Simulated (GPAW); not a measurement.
# YbAl3 (Pm-3m) in GPAW: single point with PBE

Aim: the single point of YbAl3 with PBE.

All numbers are computed with GPAW 26.7.0; they aren't measurements. Logs are shortened: lines on timing, memory, paths and dates and some standing lists are left out, and cuts for length are marked. The log counts tension as positive stress, the text compression.

### Step 1. Starting point

It takes space group Pm-3m (No. 221, cubic). Conventional cell: a = 4.292 Å, b = 4.292 Å, c = 4.292 Å, α = 90.00°, β = 90.00°, γ = 90.00°. Yb (site symmetry m-3m) has 12 Al at 3.03 Å as nearest neighbours. Al (site symmetry 4/mmm) has 4 Yb at 3.03 Å and 8 Al at 3.03 Å as nearest neighbours.

The cell comes from a database or a generator and needn't be the stable form of this composition.

### Step 2. Single point, PBE, collinear spin, ferromagnetic start

run.py

```python
from ase import Atoms
from ase.dft.bandgap import bandgap
from ase.io import write
from ase.units import GPa
from gpaw import GPAW, PW

atoms = Atoms(['Yb', 'Al', 'Al', 'Al'],
              cell=[[4.2921, 0.0, 0.0],
                    [0.0, 4.2921, 0.0],
                    [0.0, 0.0, 4.2921]],
              scaled_positions=[[0.0, 0.0, 0.0],
                                [0.5, 0.0, 0.5],
                                [0.5, 0.5, 0.0],
                                [0.0, 0.5, 0.5]],
              pbc=True)
atoms.set_initial_magnetic_moments([1.0, 0.0, 0.0, 0.0])

calc = GPAW(mode=PW(800),
            xc='PBE',
            kpts={'size': (6, 6, 6), 'gamma': True},
            occupations={'name': 'methfessel-paxton', 'order': 0, 'width': 0.026000000000000002},
            nbands=33,
            convergence={'density': 1e-05, 'energy': 1e-05},
            maxiter=150,
            txt='gpaw.txt')
atoms.calc = calc
energy = atoms.get_potential_energy()
forces = atoms.get_forces()
stress = atoms.get_stress()
calc.write('gs.gpw')
write('result.traj', atoms)
print(f'Energy: {energy:.6f} eV')
print('Forces (eV/A):')
print(forces.round(4))
print('Stress (GPa):', (stress / GPa).round(3))
print('Moments:', calc.get_magnetic_moments().round(3))
print('Fermi level:', round(calc.get_fermi_level(), 4), 'eV')
print(f'Gap: {bandgap(calc)[0]:.4f} eV, direct: {bandgap(calc, direct=True)[0]:.4f} eV')
```

Potentials or basis: GPAW PAW data sets (gpaw-data 1.2.1), pw.

Command:

```sh
> OMP_NUM_THREADS=1 python run.py
```

gpaw.txt:

```text
__  _  _
 | _ |_)|_||  |
 |__||  | ||/\| - 26.7.0

Input parameters:
  mode=PW(ecut=800.0),
  convergence={'density': 1e-05, 'energy': 1e-05},
  kpts=MonkhorstPack(size=(6, 6, 6), gamma=True),
  maxiter=150,
  nbands=33,
  occupations=Occupations(name='methfessel-paxton', order=0, width=0.026000000000000002),
  xc=XC(name='PBE')

Diagonalizing LCAO Hamiltonian
Converting LCAO to pw mode
    .----------.
   /|          |
  / |          |
 *  |          |
 | Al          |
 |  .--Al------.
 | /    Al    /
 |/          /
 Yb---------*

Atoms  # Å, Bohr magnetons
|   | symbol |        x |        y |        z |    initial magnetic moments |
|---|--------|----------|----------|----------|-----------------------------|
| 0 |     Yb | 0.000000 | 0.000000 | 0.000000 | ( 0.0000,  0.0000,  1.0000) |
| 1 |     Al | 2.146050 | 0.000000 | 2.146050 | ( 0.0000,  0.0000,  0.0000) |
| 2 |     Al | 2.146050 | 2.146050 | 0.000000 | ( 0.0000,  0.0000,  0.0000) |
| 3 |     Al | 0.000000 | 2.146050 | 2.146050 | ( 0.0000,  0.0000,  0.0000) |

Unit cell  # Å
| periodic |        x |        y |        z |  lengths |    angles |
|----------|----------|----------|----------|----------|-----------|
|      yes | 4.292100 | 0.000000 | 0.000000 | 4.292100 | 90.000000 |
|      yes | 0.000000 | 4.292100 | 0.000000 | 4.292100 | 90.000000 |
|      yes | 0.000000 | 0.000000 | 4.292100 | 4.292100 | 90.000000 |

Number of symmetries: 48
Symmetry operations  # r_c * U_cc + t_c -> r_c
|    | kind |            matrix            |
|----|------|------------------------------|
|  0 |  E   |  1, 0, 0,  0, 1, 0,  0, 0, 1 |
|  1 |  σ   |  1, 0, 0,  0, 1, 0,  0, 0,-1 |
|  2 |  σ   |  1, 0, 0,  0, 0, 1,  0, 1, 0 |
|  3 |  C4  |  1, 0, 0,  0, 0, 1,  0,-1, 0 |
|  4 |  C4  |  1, 0, 0,  0, 0,-1,  0, 1, 0 |
|  5 |  σ   |  1, 0, 0,  0, 0,-1,  0,-1, 0 |
|  6 |  σ   |  1, 0, 0,  0,-1, 0,  0, 0, 1 |
|  7 |  C2  |  1, 0, 0,  0,-1, 0,  0, 0,-1 |
|  8 |  σ   |  0, 1, 0,  1, 0, 0,  0, 0, 1 |
|  9 |  C2  |  0, 1, 0,  1, 0, 0,  0, 0,-1 |
| 10 |  C3  |  0, 1, 0,  0, 0, 1,  1, 0, 0 |
| 11 |  S6  |  0, 1, 0,  0, 0, 1, -1, 0, 0 |
| 12 |  S6  |  0, 1, 0,  0, 0,-1,  1, 0, 0 |
| 13 |  C3  |  0, 1, 0,  0, 0,-1, -1, 0, 0 |
| 14 |  C4  |  0, 1, 0, -1, 0, 0,  0, 0, 1 |
| 15 |  S4  |  0, 1, 0, -1, 0, 0,  0, 0,-1 |
| 16 |  C3  |  0, 0, 1,  1, 0, 0,  0, 1, 0 |
| 17 |  S6  |  0, 0, 1,  1, 0, 0,  0,-1, 0 |
| 18 |  σ   |  0, 0, 1,  0, 1, 0,  1, 0, 0 |
| 19 |  C4  |  0, 0, 1,  0, 1, 0, -1, 0, 0 |
| 20 |  C2  |  0, 0, 1,  0,-1, 0,  1, 0, 0 |
| 21 |  S4  |  0, 0, 1,  0,-1, 0, -1, 0, 0 |
| 22 |  S6  |  0, 0, 1, -1, 0, 0,  0, 1, 0 |
| 23 |  C3  |  0, 0, 1, -1, 0, 0,  0,-1, 0 |
| 24 |  S6  |  0, 0,-1,  1, 0, 0,  0, 1, 0 |
| 25 |  C3  |  0, 0,-1,  1, 0, 0,  0,-1, 0 |
| 26 |  C4  |  0, 0,-1,  0, 1, 0,  1, 0, 0 |
| 27 |  σ   |  0, 0,-1,  0, 1, 0, -1, 0, 0 |
| 28 |  S4  |  0, 0,-1,  0,-1, 0,  1, 0, 0 |
| 29 |  C2  |  0, 0,-1,  0,-1, 0, -1, 0, 0 |
| 30 |  C3  |  0, 0,-1, -1, 0, 0,  0, 1, 0 |
| 31 |  S6  |  0, 0,-1, -1, 0, 0,  0,-1, 0 |
| 32 |  C4  |  0,-1, 0,  1, 0, 0,  0, 0, 1 |
| 33 |  S4  |  0,-1, 0,  1, 0, 0,  0, 0,-1 |
| 34 |  S6  |  0,-1, 0,  0, 0, 1,  1, 0, 0 |
| 35 |  C3  |  0,-1, 0,  0, 0, 1, -1, 0, 0 |
| 36 |  C3  |  0,-1, 0,  0, 0,-1,  1, 0, 0 |
| 37 |  S6  |  0,-1, 0,  0, 0,-1, -1, 0, 0 |
| 38 |  σ   |  0,-1, 0, -1, 0, 0,  0, 0, 1 |
| 39 |  C2  |  0,-1, 0, -1, 0, 0,  0, 0,-1 |
| 40 |  σ   | -1, 0, 0,  0, 1, 0,  0, 0, 1 |
| 41 |  C2  | -1, 0, 0,  0, 1, 0,  0, 0,-1 |
| 42 |  C2  | -1, 0, 0,  0, 0, 1,  0, 1, 0 |
| 43 |  S4  | -1, 0, 0,  0, 0, 1,  0,-1, 0 |
| 44 |  S4  | -1, 0, 0,  0, 0,-1,  0, 1, 0 |
| 45 |  C2  | -1, 0, 0,  0, 0,-1,  0,-1, 0 |
| 46 |  C2  | -1, 0, 0,  0,-1, 0,  0, 0, 1 |
| 47 |  i   | -1, 0, 0,  0,-1, 0,  0, 0,-1 |

BZ-sampling:
  Number of BZ points: 216
  Number of IBZ points: 20

  Monkhorst-Pack size: [6, 6, 6]
  Monkhorst-Pack shift: [0.08333333333333333, 0.08333333333333333, 0.08333333333333333]

K-points  # in reciprocal-cell coordinates
|     |                                coordinates |     weight |
|-----|--------------------------------------------|------------|
|   0 | (  0.00000000,   0.00000000,   0.00000000) | 0.00462963 |
|   1 | (  0.16666667,   0.00000000,   0.00000000) | 0.02777778 |
|   2 | (  0.16666667,   0.16666667,   0.00000000) | 0.05555556 |
|   3 | (  0.16666667,   0.16666667,   0.16666667) | 0.03703704 |
|   4 | (  0.33333333,   0.00000000,   0.00000000) | 0.02777778 |
|   5 | (  0.33333333,   0.16666667,   0.00000000) | 0.11111111 |
|   6 | (  0.33333333,   0.16666667,   0.16666667) | 0.11111111 |
|   7 | (  0.33333333,   0.33333333,   0.00000000) | 0.05555556 |
|   8 | (  0.33333333,   0.33333333,   0.16666667) | 0.11111111 |
|   9 | (  0.33333333,   0.33333333,   0.33333333) | 0.03703704 |
| ... |                                            |            |
|  19 | (  0.50000000,   0.50000000,   0.50000000) | 0.00462963 |

Plane wave coefficients: 4092
Cutoff: 800.0 eV

Spin-components: 2 (collinear spins)
Bands:           33
Projectors:      23
Spin-degeneracy: 1
Datatype:        complex128

Parallelization:
  kpt:    1
  domain: 1
  band:   1

Density:
  Valence electrons: 33.0
  Components: 2
  Grid points: [28 28 28]
  Charge: 0.0  # |e|

Potential:
  Grid points: [28 28 28]

species:
  Yb:
    name:    Ytterbium
    Z:       70.0
    valence: 24
    core:    46
    charge:  0.0  # [|e|]
    compensation charges:
      type: gauss
      rc: 0.35  # [Å]
      lmax: 2
    cutoffs:
      filter: 1.17  # [Å]
      core: 1.64  # [Å]
    projectors
    | kind |    occ | energy [eV] | rcut [Å] |
    |------|--------|-------------|----------|
    |   5s |  2.000 |     -54.928 |    1.164 |
    |   6s |  2.000 |      -3.920 |    1.164 |
    |   5p |  6.000 |     -27.426 |    1.164 |
    |   6p |  0.000 |      -1.107 |    1.164 |
    |   5d |  0.000 |      -0.667 |    1.164 |
    |   4f | 14.000 |      -3.009 |    1.164 |
    |    d |        |      26.544 |    1.164 |
    |    f |        |      24.202 |    1.164 |

    Using partial waves for Yb as LCAO basis

  Al:
    name:    Aluminium
    Z:       13.0
    valence: 3
    core:    10
    charge:  0.0  # [|e|]
    compensation charges:
      type: gauss
      rc: 0.34  # [Å]
      lmax: 2
    cutoffs:
      filter: 1.91  # [Å]
      core: 2.36  # [Å]
    projectors
    | kind |    occ | energy [eV] | rcut [Å] |
    |------|--------|-------------|----------|
    |   3s |  2.000 |      -7.753 |    1.085 |
    |   3p |  1.000 |      -2.712 |    1.085 |
    |    s |        |      19.459 |    1.085 |
    |    p |        |      24.499 |    1.085 |
    |    d |        |       0.000 |    1.085 |

    Using partial waves for Al as LCAO basis

Reference energy: -402395.542436  # eV

eigensolver:
  PPCG
  Converge bands: occupied
  niter=2

density mixing:
  MSR1-Mixer
  Pratt-step length: 0.05
  Maximum mixing coefficient: 0.75
  Old densities: 10
  SVD Regularization: 0.005
  Good broyden scale: 1.0
  Trust region scale: 1.0
  Backstep threshold: 4.0
  History deletion threshold: 6.0
  Fourier metric: weight=20.0, sigma=0.015

occupation numbers:
  Methfessel-Paxton:
    width: 0.0260  # eV
    order: 0

poisson solver:
  ecut: 6400.0  # eV

xc functional:
  name: PBE with 2 nearest neighbor stencil

convergence criteria:
- Maximum integral of absolute [dens]ity change: 1e-05 electrons / valence electron
- Maximum [total energy] change in last 3 cyles: 1e-05 eV / valence electron
- Maximum integral of absolute [eigenst]ate change: 4e-08 eV^2 / valence electron
maximum number of iterations: 150

SCF iterations
|iter     | |      energy | eigst |  dens |  magmom |
|---------|-|-------------|-------|-------|---------|
|iter:   1| |  -19.346511 | +0.02 |       |  +0.8311|
|iter:   2| |  -17.395959 | -1.94 | -0.95 |  +0.7917|
|iter:   3| |  -28.269042 | -0.49 | -1.01 |  +0.4496|
|iter:   4| |  -13.783151 | -0.75 | -0.28 |  +0.6280|
|iter:   5| |  -18.477815 | -1.29 | -1.32 |  +0.4455|
|iter:   6| |  -17.380123 | -3.14 | -0.52 |  +0.4915|
|iter:   7| |  -17.817233 | -3.88 | -0.59 |  +0.5018|
|iter:   8| |  -17.858560 | -5.55 | -0.56 |  +0.5085|
|iter:   9| |  -17.611734 | -4.52 | -0.56 |  +0.5141|
|iter:  10| |  -13.797534 | -1.63 | -0.57 |  +0.4842|
|iter:  11| |  -14.487683 | -2.56 | -1.35 |  +0.4012|
|iter:  12| |  -14.798096 | -3.68 | -0.97 |  +0.2349|
|iter:  13| |  -13.746130 | -1.52 | -0.90 |  -0.0289|
|iter:  14| |  -13.700063 | -2.87 | -1.77 |  +0.0993|
|iter:  15| |  -13.693973 | -4.41 | -2.23 |  +0.0351|
|iter:  16| |  -13.693520 | -5.02 | -2.54 |  +0.0451|
|iter:  17| |  -13.695310 | -4.28 | -2.77 |  +0.0495|
|iter:  18| |  -13.693680 | -4.58 | -2.50 |  +0.0364|
|iter:  19| |  -13.693628 | -5.73 | -3.16 |  +0.0345|
|iter:  20| |  -13.693638c| -6.46 | -3.51 |  +0.0329|
|iter:  21| |  -13.693644c| -7.33 | -3.32 |  +0.0314|
|iter:  22| |  -13.693627c| -6.51 | -3.27 |  +0.0286|
|iter:  23| |  -13.693621c| -6.65 | -3.57 |  +0.0173|
|iter:  24| |  -13.693616c| -6.56 | -3.50 |  +0.0060|
|iter:  25| |  -13.693630c| -6.40 | -3.37 |  -0.0008|
|iter:  26| |  -13.693632c| -7.92c| -4.07 |  -0.0007|
|iter:  27| |  -13.693631c| -8.37c| -4.29 |  -0.0002|
|iter:  28| |  -13.693631c| -7.60c| -4.80 |  +0.0001|
|iter:  29| |  -13.693631c| -8.52c| -5.46c|  +0.0000|

Converged in 29 steps
Energy contributions relative to reference atoms: (reference = -402395.542436)

Energy contributions:
  Kinetic:         -53.422828
  Coulomb:          53.850535
  Zero:              0.610935
  External:          0.000000
  Xc:              -14.731499
  Entropy:          -0.001549
  Spinorbit:         0.000000
  ----------------------------
  Free energy:     -13.694406
  Extrapolated:    -13.693631

dipole moment: (-27.247088, -27.247088, -27.247088)  # |e|*Ang

Total magnetic moment: (0.000000, 0.000000, 0.000043)

Local magnetic moments
|        x |        y |        z |
|----------|----------|----------|
| 0.000000 | 0.000000 | 0.000031 |  # Yb   0
| 0.000000 | 0.000000 | 0.000001 |  # Al   1
| 0.000000 | 0.000000 | 0.000001 |  # Al   2
| 0.000000 | 0.000000 | 0.000001 |  # Al   3

Fermi level: 6.871
Eigenvalues  # (at kpt = [0.000, 0.000, 0.000])
| band index |      eig [eV] | occ [0-1] |      eig [eV] | occ [0-1] |
|------------|---------------|-----------|---------------|-----------|
|          0 |       -44.016 |     1.000 |       -44.016 |     1.000 |
|        ... |               |           |               |           |
|          9 |         5.657 |     1.000 |         5.657 |     1.000 |
|         10 |         6.481 |     1.000 |         6.481 |     1.000 |
|         11 |         6.481 |     1.000 |         6.481 |     1.000 |
|         12 |         6.481 |     1.000 |         6.481 |     1.000 |
|         13 |         6.574 |     1.000 |         6.574 |     1.000 |
|         14 |         6.747 |     1.000 |         6.747 |     1.000 |
[... 8 lines left out ...]
|         23 |        11.875 |     0.000 |        11.875 |     0.000 |
|         24 |        12.967 |     0.000 |        12.967 |     0.000 |
|        ... |               |           |               |           |
|         32 |        20.071 |     0.000 |        20.072 |     0.000 |

No gap
No difference between direct/indirect transitions

Forces  # eV/Ang
|       x |       y |       z |
|---------|---------|---------|
| 0.00000 | 0.00000 | 0.00000 |  # Yb   0
| 0.00000 | 0.00000 | 0.00000 |  # Al   1
| 0.00000 | 0.00000 | 0.00000 |  # Al   2
| 0.00000 | 0.00000 | 0.00000 |  # Al   3

Stress tensor  # eV/Ang^3
|        x |        y |        z |
|----------|----------|----------|
| 0.014655 | 0.000000 | 0.000000 |
| 0.000000 | 0.014655 | 0.000000 |
| 0.000000 | 0.000000 | 0.014655 |

# Writing to gs.gpw (mode='')
```

It took 3.8 min on 1 thread of Arm Neoverse V2, shared host; peak memory 0.31 GiB.

Results:

```yaml
Free_energy: -13.6944 eV
Pressure: -2.3 GPa
Band_gap_on_the_k_mesh: none (metal or under the smearing width)
Net_moment: 0.00 μB per cell
```

Levels at points of the mesh, in eV from the Fermi level:
Spin up:
```csv
k point,band 12,band 13,band 14,band 15,band 16,band 17,band 18,band 19,band 20,band 21
"(0.00, 0.00, 0.00)",-0.39,-0.39,-0.30,-0.12,-0.12,-0.12,1.78,2.96,2.96,2.96
"(0.50, 0.00, 0.00)",-0.41,-0.37,-0.31,-0.30,-0.30,0.78,1.74,1.74,2.11,3.48
"(0.50, 0.50, 0.00)",-0.32,-0.32,-0.32,-0.29,0.24,0.24,1.65,2.02,3.56,3.56
"(0.50, 0.50, 0.50)",-0.33,-0.33,-0.33,-0.29,-0.29,-0.29,-0.24,1.26,5.42,5.42
```
Spin down:
```
           k point  band 12  band 13  band 14  band 15  band 16  band 17  band 18  band 19  band 20  band 21
(0.00, 0.00, 0.00)    -0.39    -0.39    -0.30    -0.12    -0.12    -0.12     1.78     2.96     2.96     2.96
(0.50, 0.00, 0.00)    -0.41    -0.37    -0.31    -0.30    -0.30     0.78     1.74     1.74     2.11     3.48
(0.50, 0.50, 0.00)    -0.32    -0.32    -0.32    -0.29     0.24     0.24     1.65     2.02     3.56     3.56
(0.50, 0.50, 0.50)    -0.33    -0.33    -0.33    -0.29    -0.29    -0.29    -0.24     1.26     5.42     5.42
```

Caveat: one-centre terms of the f shell are cut off; spin-orbit coupling is left out, which moves the levels of the heavy elements; without U or exact exchange the f levels are misplaced, which can close gaps and shift moments and volumes. The state reached can hang on the start; a lower one may exist.
